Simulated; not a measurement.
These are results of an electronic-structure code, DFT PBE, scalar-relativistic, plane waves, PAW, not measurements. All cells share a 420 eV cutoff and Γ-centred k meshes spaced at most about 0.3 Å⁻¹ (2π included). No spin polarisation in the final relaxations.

All energies are static (0 K, no zero-point motion). Lower structures may exist.

Question: Order these relaxed structures of LiTaO3 by energy, lowest first, with the energy over the lowest of them.
A.

```
Li Ta O
1.0
     3.33837   -3.80494    0.00000
     3.33837    3.80494    0.00000
     0.00000    0.00000    5.67104
Li Ta O
2 2 6
Direct
  0.50000 0.50000 0.00000
  0.50000 0.50000 0.50000
  0.07870 0.92129 0.25000
  0.92129 0.07870 0.75000
  0.31513 0.68487 0.25000
  0.68487 0.31513 0.75000
  0.18882 0.18882 0.00000
  0.81118 0.81118 0.50000
  0.81118 0.81118 0.00000
  0.18882 0.18882 0.50000
```

B.

```
Li Ta O
1.0
     2.59538    1.49844    4.64008
    -2.59538    1.49844    4.64008
     0.00000   -2.99688    4.64008
Li Ta O
2 2 6
Direct
  0.28726 0.28726 0.28726
  0.78726 0.78726 0.78726
  0.00528 0.00528 0.00528
  0.50528 0.50528 0.50528
  0.73171 0.12372 0.36762
  0.36762 0.73171 0.12372
  0.12372 0.36762 0.73171
  0.62372 0.23171 0.86762
  0.23171 0.86762 0.62372
  0.86762 0.62372 0.23171
```

C.

```
Li Ta O
1.0
     5.42398    0.00000    0.00000
     0.00000    5.42398    0.00000
     0.00000    0.00000    3.94162
Li Ta O
2 2 6
Direct
  0.50000 0.00000 0.50000
  0.00000 0.50000 0.50000
  0.00000 0.00000 0.00000
  0.50000 0.50000 0.00000
  0.00000 0.00000 0.50000
  0.67938 0.17938 0.00000
  0.17938 0.32062 0.00000
  0.50000 0.50000 0.50000
  0.82062 0.67938 0.00000
  0.32062 0.82062 0.00000
```

Answer: B (0 meV/atom), C (91 meV/atom), A (141 meV/atom). Forms: B lithium niobate type, R3c; C P4/mbm; A Cmcm. Counting O atoms around Li and Ta (those within 1.25 times the shortest such distance or 1.15 times the sum of covalent radii; a plus sign parts nearer from farther groups; the shortest distance is added where it is long for a bond): B has Li 3+3, Ta 6; C has Li 4+4 from 2.4 Å, Ta 6; A has Li 4, Ta 1+4.

Spin–orbit coupling, which can matter for Ta, is left out. The R3c cell at 10.8 Å³/atom was relaxed from a cell as deposited in COD. The P4/mbm cell at 11.6 Å³/atom was relaxed from a Materials Project cell. The Cmcm cell at 14.4 Å³/atom was relaxed from a Materials Project cell. Some candidate types were left out of the draw beforehand, so a known form may be missing.

Run times: 3 of the runs behind this (PBE cell relaxation; inputs of 10 atoms) took 60 s to 2.8 min of wall time each, on one thread of Intel Xeon Platinum 8259CL (Skylake/Cascade Lake). Launch command: `dft run input.yaml --threads 1 --pin off --max-ram 2560MiB --backend cpu --events-out ev --progress --plain --runs-dir out`. The hosts were shared with other jobs. The program was a development build.
